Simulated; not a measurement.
A relaxation of cell and atoms of SnI2 (P-1) from a database structure with a plane-wave code, at the level PBEsol. The input holds the cell as the database lists it.

```yaml
crystal:
  lattice:
    - [4.4910830791, 0.0, 0.0]
    - [-2.2433208905, 7.2760672781, 0.0]
    - [-0.0321619036, -0.3536372884, 11.0961531334]
  atoms:
    - { symbol: Sn, position: [0.0, 0.0, 0.0] }
    - { symbol: Sn, position: [0.2672682, 0.53744765, 0.31166353] }
    - { symbol: Sn, position: [0.7327318, 0.46255235, 0.68833647] }
    - { symbol: I, position: [0.0828257, 0.16546245, 0.73406469] }
    - { symbol: I, position: [0.9171743, 0.83453755, 0.26593531] }
    - { symbol: I, position: [0.35740047, 0.71720874, 0.55959238] }
    - { symbol: I, position: [0.64259953, 0.28279126, 0.44040762] }
    - { symbol: I, position: [0.35556619, 0.71345156, 0.92125074] }
    - { symbol: I, position: [0.64443381, 0.28654844, 0.07874926] }
kpoints:
  mp_grid: { grid: [6, 4, 2] }
hamiltonian:
  xc: pbesol
scf:
  occupations: { method: fermi_dirac, width: 0.03 }
relax:
  f_tol: 0.01
  cell: {}
  max_steps: 120
```

The trajectory has 8 recorded frames, each with fractional positions and then forces in eV/Å along x, y and z. The last, and any step after a large change of cell, is solved on a basis re-selected at its cell; pressure is positive in compression.

Step 1: energy 0.0 meV/atom from step 1, largest force component 0.108 eV/Å, pressure -1.21 GPa; a = 4.491 Å, b = 7.614 Å, c = 11.102 Å, α = 91.70°, β = 90.17°, γ = 107.14°
```
Sn 0.0000 0.0000 0.0000     0.000   0.000   0.000
Sn 0.2673 0.5374 0.3117     0.000  -0.024   0.024
Sn 0.7327 0.4626 0.6883     0.000   0.024  -0.024
I  0.0828 0.1655 0.7341     0.006   0.084   0.010
I  0.9172 0.8345 0.2659    -0.006  -0.084  -0.010
I  0.3574 0.7172 0.5596     0.009  -0.108   0.025
I  0.6426 0.2828 0.4404    -0.009   0.108  -0.025
I  0.3556 0.7135 0.9213     0.006   0.034  -0.050
I  0.6444 0.2865 0.0787    -0.006  -0.034   0.050
```

Step 2: energy -9.1 meV/atom from step 1, largest force component 0.114 eV/Å, pressure -0.24 GPa; a = 4.417 Å, b = 7.487 Å, c = 10.914 Å, α = 91.62°, β = 90.08°, γ = 107.15°
```
Sn 0.0000 0.0000 0.0000     0.000   0.000   0.000
Sn 0.2653 0.5361 0.3115     0.003  -0.106  -0.114
Sn 0.7347 0.4639 0.6885    -0.003   0.106   0.114
I  0.0830 0.1628 0.7314     0.000  -0.042   0.021
I  0.9170 0.8372 0.2686     0.000   0.042  -0.021
I  0.3619 0.7219 0.5603    -0.006  -0.039   0.048
I  0.6381 0.2781 0.4397     0.006   0.039  -0.048
I  0.3541 0.7089 0.9216     0.002  -0.032  -0.060
I  0.6459 0.2911 0.0784    -0.002   0.032   0.060
```

Step 3: energy -11.6 meV/atom from step 1, largest force component 0.094 eV/Å, pressure +0.19 GPa; a = 4.385 Å, b = 7.414 Å, c = 10.811 Å, α = 91.94°, β = 90.06°, γ = 107.22°
```
Sn 0.0000 0.0000 0.0000     0.000   0.000   0.000
Sn 0.2646 0.5335 0.3065     0.003  -0.094  -0.063
Sn 0.7354 0.4665 0.6935    -0.003   0.094   0.063
I  0.0802 0.1582 0.7311    -0.002  -0.036  -0.023
I  0.9198 0.8418 0.2689     0.002   0.036   0.023
I  0.3599 0.7189 0.5607     0.001   0.044   0.044
I  0.6401 0.2811 0.4393    -0.001  -0.044  -0.044
I  0.3522 0.7049 0.9212    -0.001  -0.044  -0.037
I  0.6478 0.2951 0.0788     0.001   0.044   0.037
```

Step 4: energy -12.2 meV/atom from step 1, largest force component 0.044 eV/Å, pressure +0.09 GPa; a = 4.384 Å, b = 7.401 Å, c = 10.760 Å, α = 92.17°, β = 90.05°, γ = 107.25°
```
Sn 0.0000 0.0000 0.0000     0.000   0.000   0.000
Sn 0.2625 0.5284 0.3050     0.003  -0.016   0.005
Sn 0.7375 0.4716 0.6950    -0.003   0.016  -0.005
I  0.0796 0.1581 0.7295     0.001  -0.002   0.026
I  0.9204 0.8419 0.2705    -0.001   0.002  -0.026
I  0.3615 0.7222 0.5617    -0.001  -0.044  -0.027
I  0.6385 0.2778 0.4383     0.001   0.044   0.027
I  0.3511 0.7027 0.9203     0.000  -0.007   0.012
I  0.6489 0.2973 0.0797     0.000   0.007  -0.012
```

Step 5: energy -12.4 meV/atom from step 1, largest force component 0.019 eV/Å, pressure +0.02 GPa; a = 4.394 Å, b = 7.431 Å, c = 10.764 Å, α = 92.34°, β = 90.03°, γ = 107.20°
```
Sn 0.0000 0.0000 0.0000     0.000   0.000   0.000
Sn 0.2613 0.5246 0.3046     0.002   0.015  -0.019
Sn 0.7387 0.4754 0.6954    -0.002  -0.015   0.019
I  0.0817 0.1627 0.7314     0.000   0.000   0.001
I  0.9183 0.8373 0.2686     0.000   0.000  -0.001
I  0.3601 0.7199 0.5606     0.000   0.015   0.000
I  0.6399 0.2801 0.4394     0.000  -0.015   0.000
I  0.3516 0.7034 0.9211     0.000  -0.003  -0.009
I  0.6484 0.2966 0.0789     0.000   0.003   0.009
```

Step 6: energy -12.4 meV/atom from step 1, largest force component 0.010 eV/Å, pressure +0.01 GPa; a = 4.385 Å, b = 7.429 Å, c = 10.797 Å, α = 92.36°, β = 90.03°, γ = 107.17°
```
Sn 0.0000 0.0000 0.0000     0.000   0.000   0.000
Sn 0.2612 0.5241 0.3051     0.001   0.006  -0.010
Sn 0.7388 0.4759 0.6949    -0.001  -0.006   0.010
I  0.0820 0.1633 0.7325     0.000   0.001  -0.003
I  0.9180 0.8367 0.2675     0.000  -0.001   0.003
I  0.3606 0.7209 0.5598     0.000   0.008   0.004
I  0.6394 0.2791 0.4402     0.000  -0.008  -0.004
I  0.3517 0.7037 0.9193     0.000   0.001   0.004
I  0.6483 0.2963 0.0807     0.000  -0.001  -0.004
```

Step 7: energy -12.4 meV/atom from step 1, largest force component 0.002 eV/Å, pressure 0.00 GPa; a = 4.389 Å, b = 7.425 Å, c = 10.791 Å, α = 92.29°, β = 90.03°, γ = 107.20°
```
Sn 0.0000 0.0000 0.0000     0.000   0.000   0.000
Sn 0.2616 0.5251 0.3048     0.001  -0.001   0.001
Sn 0.7384 0.4749 0.6952    -0.001   0.001  -0.001
I  0.0816 0.1625 0.7319     0.000  -0.001   0.000
I  0.9184 0.8375 0.2681     0.000   0.001   0.000
I  0.3605 0.7207 0.5602     0.000  -0.001  -0.002
I  0.6395 0.2793 0.4398     0.000   0.001   0.002
I  0.3516 0.7036 0.9200     0.001  -0.001  -0.001
I  0.6484 0.2964 0.0800    -0.001   0.001   0.001
```

Step 8: energy -12.0 meV/atom from step 1, largest force component 0.002 eV/Å, pressure 0.00 GPa; a = 4.389 Å, b = 7.425 Å, c = 10.791 Å, α = 92.29°, β = 90.03°, γ = 107.20°
```
Sn 0.0000 0.0000 0.0000     0.000   0.000   0.000
Sn 0.2616 0.5251 0.3048     0.001  -0.001   0.001
Sn 0.7384 0.4749 0.6952    -0.001   0.001  -0.001
I  0.0816 0.1625 0.7319     0.000  -0.001   0.000
I  0.9184 0.8375 0.2681     0.000   0.001   0.000
I  0.3605 0.7207 0.5602     0.000  -0.001  -0.002
I  0.6395 0.2793 0.4398     0.000   0.001   0.002
I  0.3516 0.7036 0.9200     0.001  -0.001  -0.001
I  0.6484 0.2964 0.0800    -0.001   0.001   0.001
```

The walk took 7 steps and changed the volume by -7.4 %. The last SCF, on a fresh basis, lies 12.0 meV an atom below the first. Final cell: the symmetry is C2/m (No. 12, monoclinic); a = 14.187 Å, b = 4.389 Å, c = 10.791 Å, β = 92.4° in the conventional setting, 37.30 Å³ an atom. Sn is surrounded by 6 I at 3.14–3.16 Å; Sn is surrounded by 7 I at 3.03–3.61 Å; I is surrounded by 3 Sn at 3.15–3.16 Å; I is surrounded by 3 Sn at 3.03–3.19 Å; I is surrounded by 4 Sn at 3.14–3.61 Å.

Command: `dft run input.yaml --threads 4 --pin off --max-ram 4608MiB --backend cpu --events-out ev --progress --plain --runs-dir out`.

Question: It ran on 4 threads of Arm Neoverse V2, on a shared host, load about 0.4 per core. About how long did it take, and what peak of host memory did it reach?

Answer: About 69 s, with a peak of 1.3 GiB.

No spin polarisation and no zero-point or thermal motion.
